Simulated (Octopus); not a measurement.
# TiTeSe (P3m1) in Octopus: reference runs

Aim: a first look at TiTeSe with PBEsol, on the cell as given.

Program: Octopus 16.4. These are calculated values, not measurements. Logs are shortened: lines on timing, memory, paths and dates and some standing lists are left out, and cuts for length are marked.

### Step 1. Starting point

The structure is trigonal, space group P3m1 (No. 156). Conventional cell: a = 3.685 Å, b = 3.685 Å, c = 6.635 Å, α = 90.00°, β = 90.00°, γ = 120.00°. Around Te (site symmetry 3m) lie 3 Ti at 2.79 Å. Se (site symmetry 3m) has 3 Ti at 2.54 Å as nearest neighbours. Around Ti (site symmetry 3m) lie 3 Se at 2.54 Å and 3 Te at 2.79 Å.

The cell comes from a database or a generator and needn't be the stable form of this composition.

### Step 2. Single point, PBEsol

File inp:

```
CalculationMode = gs
UnitsOutput = eV_Angstrom
PeriodicDimensions = 3
ExperimentalFeatures = yes
PseudopotentialSet = pseudodojo_pbesol
%LatticeParameters
 1*angstrom | 1*angstrom | 1*angstrom
%
%LatticeVectors
 3.6851279116 | 0 | 0
 -1.8425639558 | 3.1914143876 | 0
 0 | 0 | 6.6347506049
%
%ReducedCoordinates
 "Te" | 0.6666666667 | 0.3333333333 | 0.25166794
 "Se" | 0.3333333333 | 0.6666666667 | 0.76961768
 "Ti" | 0 | 0 | 0.97871539
%
%Spacing
 0.12283760*angstrom | 0.12283760*angstrom | 0.12286575*angstrom
%
DerivativesOrder = 8
%KPointsGrid
 8 | 8 | 4
%
KPointsUseSymmetries = yes
XCFunctional = gga_x_pbe_sol + gga_c_pbe_sol
SmearingFunction = fermi_dirac
Smearing = 0.05*eV
ExtraStates = 9
Eigensolver = chebyshev_filter
ConvRelDens = 3e-7
MaximumIter = 120
```

Potentials or basis: pseudodojo_pbesol (PseudoDojo 0.4, PBEsol).

Run with:

```
> OMP_NUM_THREADS=1 octopus > out.log
```

out.log:

```text
Running octopus

[... 13 lines left out ...]

Input: [AllElectronType = no]
Input: [PseudopotentialSet = pseudodojo_pbesol]
Reading Coordinates from ReducedCoordinates block

****************************** Species *******************************
  Species 'Te'
    type             : pseudopotential
    file             : 'Te.upf'
    file format      : UPF2
    valence charge   : 16.0
    atomic number    :  52
    form on file     : kleinman-bylander
    lmax             : 2
    llocal           : -1
    projectors per l : 2
    total projectors : 6
    application form : kleinman-bylander
    orbitals         :  9
    bound orbitals   :  9

  Species 'Se'
    type             : pseudopotential
    file             : 'Se.upf'
    file format      : UPF2
    valence charge   : 16.0
    atomic number    :  34
    form on file     : kleinman-bylander
    lmax             : 2
    llocal           : -1
    projectors per l : 2
    total projectors : 6
    application form : kleinman-bylander
    orbitals         :  9
    bound orbitals   :  9

  Species 'Ti'
    type             : pseudopotential
    file             : 'Ti.upf'
    file format      : UPF2
    valence charge   : 12.0
    atomic number    :  22
    form on file     : kleinman-bylander
    lmax             : 2
    llocal           : -1
    projectors per l : 2
    total projectors : 6
    application form : kleinman-bylander
    orbitals         : 10
    bound orbitals   : 10

**********************************************************************

***************************** Symmetries *****************************
Space group No.  156
International: P3m1
Schoenflies: C3v^1
Info: The system has     6 symmorphic symmetries that can be used.
  Index                Rotation matrix                      Fractional translations
    1 :     1   0   0     0   1   0     0   0   1      0.000000    0.000000    0.000000
    2 :     0   1   0    -1  -1   0     0   0   1      0.000000    0.000000    0.000000
    3 :    -1  -1   0     1   0   0     0   0   1      0.000000    0.000000    0.000000
    4 :     0  -1   0    -1   0   0     0   0   1      0.000000    0.000000    0.000000
    5 :    -1   0   0     1   1   0     0   0   1      0.000000    0.000000    0.000000
    6 :     1   1   0     0  -1   0     0   0   1      0.000000    0.000000    0.000000
Info: The system also has     0 nonsymmorphic symmetries (not used for electrons).
**********************************************************************

Input: [CurvMethod = curv_affine]
Input: [DerivativesStencil = stencil_stargeneral]

****************************** Lattice *******************************
  Lattice Vectors [A]
    3.685128    0.000000    0.000000
   -1.842564    3.191414    0.000000
    0.000000    0.000000    6.634751
  Cell volume =            78.0298 [A^3]
  Reciprocal-Lattice Vectors [A^-1]
    1.705011    0.984389   -0.000000
    0.000000    1.968778    0.000000
    0.000000   -0.000000    0.947012
  Cell angles [degree]
    alpha =   90.000
    beta  =   90.000
    gamma =  120.000
**********************************************************************

Checking if the generated full k-point grid is symmetric

    35 k-points generated from parameters :
 ---------------------------------------------------
    n =    8    8    4

    s1  =  0.00  0.00  0.00

   index |      weight  |             coordinates              |
       1 |     0.003906 |    0.000000    0.000000    0.000000  |
       2 |     0.023438 |    0.125000    0.000000    0.000000  |
       3 |     0.007812 |    0.000000    0.000000    0.250000  |
       4 |     0.023438 |    0.125000    0.125000    0.000000  |
       5 |     0.023438 |    0.125000    0.000000    0.250000  |
       6 |     0.023438 |   -0.125000    0.000000    0.250000  |
[... 27 lines left out ...]
      34 |     0.023438 |    0.375000    0.250000    0.500000  |
      35 |     0.011719 |    0.500000    0.000000    0.500000  |

Input: [SmearingFunction = fermi_dirac]
Input: [SymmetrizeDensity = yes]

******************************* States *******************************
Total electronic charge  =       44.000
Number of states         =       31
States block-size        =        4
**********************************************************************
[... 5 lines left out ...]
Simulation Box:
  Type = parallelepiped
  Lengths [A] = (   3.685,   3.685,   6.635)
Main mesh:
  Spacing [A] = ( 0.123, 0.123, 0.123)    volume/point [A^3] =      0.00161
  # inner mesh =      48600
  # total mesh =     123208
  Grid Cutoff [eV] =  2490.926740    Grid Cutoff [Ry] =   183.079755
**********************************************************************

Checking if the real-space grid is symmetric
Input: [StatesPack = yes]
Input: [StatesOrthogonalization = cholesky_serial]

**************************** Theory Level ****************************
Input: [TheoryLevel = kohn_sham]

Exchange-correlation:
  Exchange
    Perdew, Burke & Ernzerhof SOL (GGA)
    [1] J. P. Perdew, A. Ruzsinszky, G. I. Csonka, O. A. Vydrov, G. E. Scuseria, L. A. Constantin, X. Zhou, and K. Burke.,  Phys. Rev. Lett. 100, 136406 (2008)
  Correlation
    Perdew, Burke & Ernzerhof SOL (GGA)
    [1] J. P. Perdew, A. Ruzsinszky, G. I. Csonka, O. A. Vydrov, G. E. Scuseria, L. A. Constantin, X. Zhou, and K. Burke.,  Phys. Rev. Lett. 100, 136406 (2008)

**********************************************************************
[... 5 lines left out ...]
**********************************************************************

Info: FFT grid dimensions       = 30 x 30 x 54
      Total grid size           = 48600 (      0.4 MiB )
Input: [FilterPotentials = filter_TS]
Info: Pseudopotential for Te
  Radii for localized parts:
    local part     =  1.2 A
    non-local part =  1.5 A
    orbitals       =  5.1 A

Info: Pseudopotential for Se
  Radii for localized parts:
    local part     =  1.2 A
    non-local part =  1.4 A
    orbitals       =  4.8 A

Info: Pseudopotential for Ti
  Radii for localized parts:
    local part     =  1.2 A
    non-local part =  1.2 A
    orbitals       =  6.1 A

Input: [RelativisticCorrection = non_relativistic]
[... 11 lines left out ...]
      Block       2 contains       4 states:       5 -       8
      Block       3 contains       4 states:       9 -      12
      Block       4 contains       4 states:      13 -      16
      Block       5 contains       4 states:      17 -      20
      Block       6 contains       4 states:      21 -      24
      Block       7 contains       4 states:      25 -      28
      Block       8 contains       3 states:      29 -      31
Info: Ground-state allocation done.
Info: Could not find 'restart/gs' directory for restart.
[... 18 lines left out ...]
** Warning:
**   Cannot do LCAO for all states because there are not enough atomic orbitals.
**   Required: 31. Available: 28. 3 orbitals will be randomized.

Info: Unnormalized total charge =     44.010708
Info: Renormalized total charge =     44.000000

** Warning:
**   Symmetrization discrepancy ratio (scalar) =  6.88636E-06

Info: Setting up Hamiltonian.
Info: Performing initial LCAO calculation with     28 orbitals.
Info: Getting Hamiltonian matrix elements.

Eigenvalues [eV]
 #st  Spin   Eigenvalue      Occupation
#k =       1, k = (  0.000000,  0.000000,  0.000000)
   1   --   -53.404233       2.000000
   2   --   -44.474714       2.000000
   3   --   -44.474509       2.000000
   4   --   -44.454699       2.000000
   5   --   -44.454503       2.000000
   6   --   -44.446501       2.000000
[... 20 lines left out ...]
  27   --     7.196829       0.193842
  28   --    10.192129       0.000000
#k =       2, k = (  0.125000,  0.000000,  0.000000)
   1   --   -53.340340       2.000000
   2   --   -44.037013       2.000000
   3   --   -44.028227       2.000000
   4   --   -43.496248       2.000000
   5   --   -43.480510       2.000000
   6   --   -43.307646       2.000000
[... 20 lines left out ...]
  27   --     7.663084       0.000019
  28   --    10.972418       0.000000
[... 33 further k-points ...]
Fermi energy =     7.085233 eV
Generating random wavefunctions for states       29 and above
Orthogonalizing wavefunctions.
Info: Ground-state restart information will be written to 'restart/gs'.
Info: SCF using complex wavefunctions.
Info: Starting SCF iteration.

** Warning:
**   Symmetrization discrepancy ratio (scalar) =  1.86253E-02

*********************** SCF CYCLE ITER #    1 ************************
 etot  = -7.79049645E+03 abs_ev   =  1.97E+02 rel_ev   =  1.82E-01
 ediff =        2.86E+02 abs_dens =  1.68E+00 rel_dens =  3.83E-02
Matrix vector products: 875
Converged eigenvectors: 0

#  State  KPoint  Eigenvalue [eV]  Occupation    Error
      1       1      -53.406956    2.000000   ( 5.9E-06)
      1       3      -53.406956    2.000000   ( 3.5E-05)
      1       9      -53.406956    2.000000   ( 6.9E-05)
      1       2      -53.406323    2.000000   ( 4.4E-05)
      1       6      -53.406323    2.000000   ( 5.0E-05)
      1       5      -53.406323    2.000000   ( 5.0E-05)
      1      13      -53.406322    2.000000   ( 7.5E-05)
      1       4      -53.405241    2.000000   ( 6.7E-05)

  [output of 751 eigenvalues skipped: maximum error = 4.8E-02]
[... 21 lines left out ...]
     31      21       14.937352    0.000000   ( 1.7E-01)
     31       8       15.046908    0.000000   ( 1.7E-01)
     31      10       15.100224    0.000000   ( 1.8E-01)
     31      20       15.131796    0.000000   ( 1.9E-01)
     31       9       15.150743    0.000000   ( 2.0E-01)
     31       5       15.185421    0.000000   ( 1.7E-01)
     31      25       15.671835    0.000000   ( 1.9E-01)
     31       1       16.039975    0.000000   ( 8.0E-02)

Density of states:

---------%-----------%------------------------------------------------
---------%-----------%------------------------------------------------
---------%-----------%------------------------------------------------
---------%-----------%------------------------------------------------
---------%-----------%-%----------------------------------------------
---------%-----------%-%----------------------------------------------
---------%-----------%-%----------------------------------%-----------
---------%-----------%-%------------------------------%%--%-----------
%--------%-----------%-%----------------------%-----%%%%-%%%%--%-%----
%--------%-----------%-%-------------------%%-%-----%%%%%%%%%-%%%%%%%-
                                                         ^

Fermi energy =     3.595846 eV

**********************************************************************

*********************** SCF CYCLE ITER #    2 ************************
 etot  = -7.75408729E+03 abs_ev   =  8.77E+00 rel_ev   =  8.19E-03
 ediff =        1.34E+00 abs_dens =  5.26E-01 rel_dens =  1.20E-02
Matrix vector products: 875
Converged eigenvectors: 0
[... 199 lines left out ...]
*********************** SCF CYCLE ITER #   19 ************************
 etot  = -7.76045102E+03 abs_ev   =  8.68E-05 rel_ev   =  8.06E-08
 ediff =        1.18E-05 abs_dens =  7.05E-06 rel_dens =  1.60E-07
Matrix vector products: 875
Converged eigenvectors: 406

#  State  KPoint  Eigenvalue [eV]  Occupation    Error
      1       1      -53.791383    2.000000   ( 2.0E-08)
      1       3      -53.791383    2.000000   ( 2.1E-08)
      1       9      -53.791383    2.000000   ( 2.2E-08)
      1       2      -53.790804    2.000000   ( 2.1E-08)
      1       5      -53.790804    2.000000   ( 2.1E-08)
      1       6      -53.790804    2.000000   ( 2.1E-08)
      1      13      -53.790804    2.000000   ( 2.1E-08)
      1       4      -53.789816    2.000000   ( 2.1E-08)

  [output of 754 eigenvalues skipped: maximum error = 9.4E-07]
[... 21 lines left out ...]
     31      19       12.385521    0.000000   ( 3.3E-02)
     31       5       12.415944    0.000000   ( 2.6E-02)
     31      17       12.440426    0.000000   ( 2.8E-02)
     31      30       12.563813    0.000000   ( 2.6E-02)
     31       1       12.595841    0.000000   ( 2.1E-02)
     31       6       12.624958    0.000000   ( 2.7E-02)
     31      28       12.745400    0.000000   ( 2.4E-02)
     31       2       12.889373    0.000000   ( 3.2E-02)

Density of states:

----------%-----------%-----------------------------------------------
----------%-----------%-----------------------------------------------
----------%-----------%-----------------------------------------------
----------%-----------%-----------------------------------------------
----------%-----------%-----------------------------------------------
----------%-----------%-----------------------------------------------
----------%-----------%-%--------------------------------%---%--------
----------%-----------%-%--------------------------------%---%%----%--
%---------%-----------%-%%--------------------%--------%%%%-%%%---%%%-
%---------%-----------%-%%--------------------%-%%----%%%%%%%%%%-%%%%-
                                                           ^

Fermi energy =     3.591979 eV

**********************************************************************

Info: SCF converged in   19 iterations

** Warning:
**   Some of the states are not fully converged!

Info: Number of matrix-vector products:      16625
Info: Finished writing information to 'restart/gs'.

Octopus emitted 23 warnings.
```

Wall time 17 min (1 thread of AMD EPYC 7R43 (Zen 3), shared host); peak memory 2.3 GiB.

Results:

```yaml
Free_energy: -7760.4606 eV
Largest_force: 0.101 eV/Å
Band_gap_on_the_k_mesh: none (metal or under the smearing width)
```

Forces in eV/Å, atoms in the order of the input:
```
Te   0.000  0.000  0.004
Se   0.000  0.000  0.098
Ti   0.000  0.000 -0.101
```

 Spin-orbit coupling is left out, which matters for the levels of Te.
